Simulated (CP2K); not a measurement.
TiCl2, 3 atoms in the cell. Symmetry: P-3m1, No. 164, trigonal system. The conventional cell has a = 3.561 Å, b = 3.561 Å, c = 5.875 Å, α = 90.00°, β = 90.00°, γ = 120.00°. Ti (site symmetry -3m) is surrounded by 6 Cl at 2.53 Å. Cl (site symmetry 3m) has 3 Ti at 2.53 Å as nearest neighbours. 

* Program: CP2K 2026.2
* Task: single point
* Functional: PBE
* Potentials or basis: POTENTIAL_UZH Ti GTH-PBE-q12, Cl GTH-PBE-q7; TZVP-MOLOPT-PBE-GTH basis
* Density cutoff: 6123 eV
* k mesh: 9 × 9 × 5
* Occupations: fermi-dirac, width 0.05 eV
* Spin: no spin polarisation
* SCF solver: diagonalisation with k points
* Quickstep method: GPW
* EPS_DEFAULT: 1.0E-10
* EPS_SCF: 1.0E-6
* MAX_SCF: 100
* SCF_GUESS: ATOMIC
* k points reduced by the point group: yes
* Mesh centred on Gamma: yes
* CHOLESKY: OFF
* EPS_EIGVAL: 1.0E-7
* MIXING METHOD: BROYDEN_MIXING
* MIXING ALPHA: 0.4
* MIXING BETA (1/bohr): 1.5
* NBUFFER: 8
* NGRIDS: 5
* REL_CUTOFF (Ry): 60
* Basis sets: Ti TZVP-MOLOPT-PBE-GTH-q12, Cl TZVP-MOLOPT-PBE-GTH-q7
* Potentials: Ti GTH-PBE-q12 of POTENTIAL_UZH, Cl GTH-PBE-q7 of POTENTIAL_UZH
* ADDED_MOS: [15]
* CUTOFF of the grids: 450 Ry

Potentials or basis: POTENTIAL_UZH Ti GTH-PBE-q12, Cl GTH-PBE-q7; TZVP-MOLOPT-PBE-GTH basis.

Command:

```sh
$ OMP_NUM_THREADS=1 cp2k.psmp -i ticl2_scf.inp -o ticl2_scf.out
```

Hardware: 1 thread of Arm Neoverse V2, on a shared host.

Task: How long does it take, and how much memory?

Result: Wall time 34 s on 1 thread of Arm Neoverse V2 (shared host), peak memory 0.31 GiB. Counts: scf iterations 16, k points 50, basis 69, bands 28, force evaluations 1.
